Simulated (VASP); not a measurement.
**C: single point with PBEsol**

C:

```
C
1.0
     0.00000    1.74203    1.74203
     1.74203    0.00000    1.74203
     1.74203    1.74203    0.00000
C
2
Cartesian
  0.0000 0.0000 0.0000
  0.8710 0.8710 0.8710
```

This isn't the form of C at room conditions, which is graphite.

The cell isn't the ideal one: a relaxed cell with its volume scaled by 0.94.

```yaml
Program: VASP 6.6.1
Task: single point
Functional: PBEsol
Potentials_or_basis: VASP PAW PBE potentials, release 64 (C)
Cutoff: 520 eV
k_mesh: 14 × 14 × 14
Occupations: gaussian, width 0.02 eV
Spin: no spin polarisation
Further_INCAR_settings: ALGO = Fast; EDIFF = 1e-07
```

```
Pressure               : 31.2 GPa
Band gap on the k mesh : 4.17 eV, indirect (least direct gap 5.73 eV)
```

Levels at points of the mesh, in eV from the valence-band top:
| k point | band 1 | band 2 | band 3 | band 4 | band 5 | band 6 | band 7 | band 8 |
| --- | --- | --- | --- | --- | --- | --- | --- | --- |
| (0.00, 0.00, 0.00) | -22.49 | 0.00 | 0.00 | 0.00 | 5.73 | 5.73 | 5.73 | 15.01 |
| (0.50, 0.00, 0.00) | -16.24 | -14.27 | -3.00 | -3.00 | 8.68 | 8.68 | 9.82 | 16.11 |
| (0.50, 0.50, 0.00) | -13.29 | -13.29 | -6.78 | -6.78 | 4.75 | 4.75 | 17.88 | 17.88 |

It took 6.9 s on 1 thread of Intel(R) Xeon(R) Platinum 8375C CPU @ 2.90GHz (Ice Lake), with other jobs on the host, peak memory 0.11 GiB.

Caveat: the pressure on the cell as given is tens of GPa; the PAW data sets were made with another functional, which shifts forces and pressure a little. A k mesh can miss the band edges.
